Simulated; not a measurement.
## SCF convergence of SnS₂ against the mixing step

The calculation used DFT PBE, scalar-relativistic, plane waves, PAW.

```xyz
6
Lattice="3.6758 0.0000 0.0000 -1.8379 3.1834 0.0000 0.0000 0.0000 12.3389" Properties=species:S:1:pos:R:3 pbc="T T T"
Sn    0.0000    2.1223    7.7120
Sn    1.8379    1.0611    1.5425
S     1.8379    1.0611    9.1728
S     0.0000    2.1223    3.0034
S     0.0000    0.0000    0.0813
S     0.0000    0.0000    6.2508
```

```json
{
  "plane-wave cutoff": "420 eV",
  "Γ-centred k-mesh": "12×12×4",
  "occupation rule": "Gaussian smearing, 0.02 eV",
  "spin treatment": "unpolarised"
}
```

Each run starts from superposed atomic densities and uses the program's default quasi-Newton mixer with a history of 8 with its automatic preconditioner, at most 120 iterations and the default threshold on the density residual; only the mixing step differs.

```csv
mixing step,iterations,converged,"density residual (eV) at iterations 1, 3, 5"
0.05,9,yes,3.5 0.094 0.00079
0.1,9,yes,3.5 0.073 0.00054
0.4,9,yes,3.5 0.041 0.00012
0.6,9,yes,3.5 0.033 8.3e-05
0.8,9,yes,3.5 0.032 0.00011
```

This form isn't the usual stable structure of the compound.

Cost: 5 runs of about 3.7 core-minutes in all, on Intel Xeon Processor @ 2.50GHz (Skylake/Cascade Lake) (shared hosts).